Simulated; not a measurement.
**One relaxed cell of HgBr at several levels**

A database entry relaxed whole under r2SCAN at zero pressure (I4/mmm, No. 139):

```
Hg Br
1.0
    -2.36856    2.36856    5.63829
     2.36856   -2.36856    5.63829
     2.36856    2.36856   -5.63829
Hg Br
2 2
Direct
  0.11453 0.11453 0.00000
  0.88547 0.88547 0.00000
  0.34237 0.34237 0.00000
  0.65763 0.65763 0.00000
```

Its volume is 31.63 Å³ an atom, +4.8 % against the entry's 30.18, which is old or was flagged in a check.

Single points on this cell with plane-wave PAW DFT (r2SCAN 500 eV, hybrids 420 eV; fermi-dirac occupations of width 0.020 eV; no moments): r2SCAN on a 8×8×8 Γ-centred mesh; r2SCAN with spin-orbit coupling on a 6×6×6 Γ-centred mesh; HSE06 on a 6×6×6 Γ-centred mesh; PBE0 on a 6×6×6 Γ-centred mesh.

Q: What does each level give for gap and charges?

A: The runs give:

```tsv
level	gap (eV), or kind	pressure (GPa)	Bader charge of Hg (e)	Bader charge of Br (e)
r2SCAN	2.48	0.0	+0.45	-0.45
r2SCAN with spin-orbit coupling	2.48	-0.3	+0.44	-0.44
HSE06	its mesh misses the band edges	0.5	+0.47	-0.47
PBE0	its mesh misses the band edges	0.4	+0.47	-0.47
```

Under r2SCAN the gap is 2.48 eV, over mesh and band path. Spin-orbit coupling moves the r2SCAN gap by +0.00 eV.

Caveats: the relaxation kept the start's symmetry; hybrid pressures are good to a few tenths of a GPa; no dispersion correction, so weakly bound layers or chains stand too far apart and gaps read wide; pressure is positive in compression.

Run times: 5 timed runs behind this (inputs of 4 atoms) took 43 s to 7.6 min of wall time each (median 2.8 min), on 2 threads of Arm Neoverse V1. Launch command: `dft run input.yaml --threads 2 --pin off --max-ram 5632MiB --backend cpu --events-out ev --progress --plain --runs-dir out`. The hosts were shared, and the program was a development build.
